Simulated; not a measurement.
**Sc2BC2: the effect of Hubbard term**

Sc2BC2:

```
Sc C B
1.0
    -1.66295    1.66295    5.33705
     1.66295   -1.66295    5.33705
     1.66295    1.66295   -5.33705
Sc C B
2 2 1
Direct
  0.65241 0.65241 0.00000
  0.34759 0.34759 0.00000
  0.86184 0.86184 0.00000
  0.13816 0.13816 0.00000
  0.00000 0.00000 0.00000
```

Alike in all runs:

| Item | Value |
| --- | --- |
| Program | unnamed code |
| Task | projected density of states |
| Functional | LDA |
| Potentials or basis | built-in PAW |
| Cutoff | 420 eV (not typed: the program's choice for these potentials) |
| k mesh | 11 × 11 × 11 |
| Occupations | fermi-dirac, width 0.05 eV |
| Spin | no spin polarisation |
| Hubbard projectors | ortho-atomic (the default) |
| Double counting | fll (the default) |

```csv
Hubbard term,pressure (GPa),largest force (eV/Å)
none,-7.3,0.24
Sc d U = 1 eV,-5.9,0.19
Sc d U = 2 eV,-4.5,0.13
Sc d U = 3 eV,?,?
Sc d U = 4 eV,-1.6,0.18
Sc d U = 5 eV,0.0,0.27
Sc d U = 6 eV,1.7,0.38
Sc d U = 8 eV,5.2,0.61
```

What does the run with Hubbard term Sc d U = 3 eV give?

Pressure -3.1 GPa; largest force 0.09 eV/Å.

Worked out: A parabola through the other rows of the pressure, of slope 1.49 GPa per eV there, gives -3.1 GPa, against the run's -3.1. A parabola through the other rows of the largest force, of slope 0.0199 eV/Å per eV there, gives 0.16 eV/Å, against the run's 0.09.

Caveats: the PAW data sets come from PBE, with cores solved anew for the run's functional, which leaves a small shift of forces and pressure; the density of states is complete only up to the lowest level of the last band computed; U without spin polarisation on a metal has little footing (some runs); the U is typed as a test and isn't derived for this compound (some runs).

Cost: 8 timed runs behind this (inputs of 5 atoms) needed 17 to 25 s of wall time each (median 21 s), on 2 threads of Arm Neoverse V2. Launch command: `dft run input.yaml --threads 2 --pin off --max-ram 5632MiB --backend cpu --events-out ev --progress --plain --runs-dir out`. The hosts were shared, so the times are rough. The program was a development build.
